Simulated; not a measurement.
Input and command of a calculation (plane waves; scalar-relativistic PAW potentials unless the input names others):

```yaml
crystal:
  lattice:
    - [3.1825784858, 0.0, 0.0]
    - [-1.5912892429, 2.7561938182, 0.0]
    - [0.0, 0.0, 27.4179595827]
  atoms:
    - { symbol: Nx, position: [0.3333333333, 0.6666666667, 0.3100157754] }
    - { symbol: Ga, position: [0.6666666667, 0.3333333333, 0.3333515916] }
    - { symbol: "N", position: [0.6666666667, 0.3333333333, 0.404578357] }
    - { symbol: Ga, position: [0.3333333333, 0.6666666667, 0.4279141731] }
    - { symbol: "N", position: [0.3333333333, 0.6666666667, 0.5015475037] }
    - { symbol: Ga, position: [0.6666666667, 0.3333333333, 0.5217419657] }
    - { symbol: "N", position: [0.6666666667, 0.3333333333, 0.5965440611] }
    - { symbol: Ga, position: [0.3333333333, 0.6666666667, 0.6172606048] }
    - { symbol: F, position: [0.3333333333, 1.0, 0.6726918431], spin: 1.0 }
basis:
  ecutwfc: 420
kpoints:
  mp_grid: { grid: [9, 9, 1] }
hamiltonian:
  xc: pbesol
scf:
  occupations: { method: gaussian, width: 0.05 }
  max_iter: 80
output:
  forces: true
  eigenvalues: true
magnetization:
  spin_polarized: true
efield:
  axis: 3
  dipole_correction: true
  ramp_width: 0.04
```

```bash
dft run input.yaml --threads 4 --pin off --max-ram 10240MiB --backend cpu --events-out ev --progress --plain --runs-dir out
```

Will this input run?

The program refuses it, because of an unknown element (crystal.atoms[0].symbol: "N" → "Nx"). With the sound run's settings it is accepted.

Abridged log:
```
Error: YAML parse error: error: line 7 column 17: `Nx` is not an element symbol (H … Og, case-exact)
 --> <input>:7:17
  |
5 |     - [0.0, 0.0, 27.4179595827]
6 |   atoms:
7 |     - { symbol: Nx, position: [0.3333333333, 0.6666666667, 0.3100157754] }
  |                 ^ `Nx` is not an element symbol (H … Og, case-exact)
8 |     - { symbol: Ga, position: [0.6666666667, 0.3333333333, 0.3333515916] }
9 |     - { symbol: "N", position: [0.6666666667, 0.3333333333, 0.404578357] }
  |
```